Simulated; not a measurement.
# Debugging a calculation of Bi2Te3

Someone meant to compute Bi2Te3 with r2SCAN, plane waves and PAW and wrote this input.

```yaml
crystal:
  lattice:
    - [2.2085012539, 1.2750787934, 9.94667]
    - [-2.2085012539, 1.2750787934, 9.94667]
    - [0.0, -2.5501575869, 9.94667]
  atoms:
    - { symbol: Bi, position: [0.812, 0.812, 0.812] }
    - { symbol: Bi, position: [0.402, 0.402, 0.402] }
    - { symbol: Te, position: [0.611, 0.611, 0.611] }
    - { symbol: Te, position: [0.2, 0.2, 0.2] }
    - { symbol: Te, position: [0.0, 0.0, 0.0] }
basis:
  ecutwfc: 500
kpoints:
  mp_grid: { grid: [12, 12, 12] }
hamiltonian:
  xc: r2scan
scf:
  occupations: { method: gaussian, width: 0.1 }
output:
  forces: true
  stress: true
  eigenvalues: true
magnetization:
  spin_orbit: true
```

Command:

```bash
dft run input.yaml --threads 1 --pin off --max-ram 2560MiB --backend cpu --events-out ev --progress --plain --runs-dir out
```

Output, shortened:

```text
Error: inconsistent input (magnetization.spin_orbit, magnetization.noncollinear): true requires noncollinear: true — spin–orbit coupling acts on 2-spinor wavefunctions; set both flags
```

Task: Which fault does the input hold?
A. No spin polarisation on a magnet
B. Two atoms' positions swapped
C. A key that the program doesn't know
D. An unconverged density accepted at the iteration limit
E. Spin-orbit coupling without non-collinear spin

Result: E. The coupling acts on two-component spinors. The cure is the spin-orbit key removed, as no coupling was intended (to keep it, non-collinear spin must be switched on).

The change to the input:

```diff
-magnetization:
-  spin_orbit: true
```

With the mended input the run converges and gives a pressure of 0.98 GPa, no gap.

The mended run took 8.7 min on 1 thread of Intel(R) Xeon(R) Processor @ 2.50GHz (Skylake/Cascade Lake), with other jobs on the host, peak memory 1.6 GiB.

This form isn't the usual stable structure of the compound.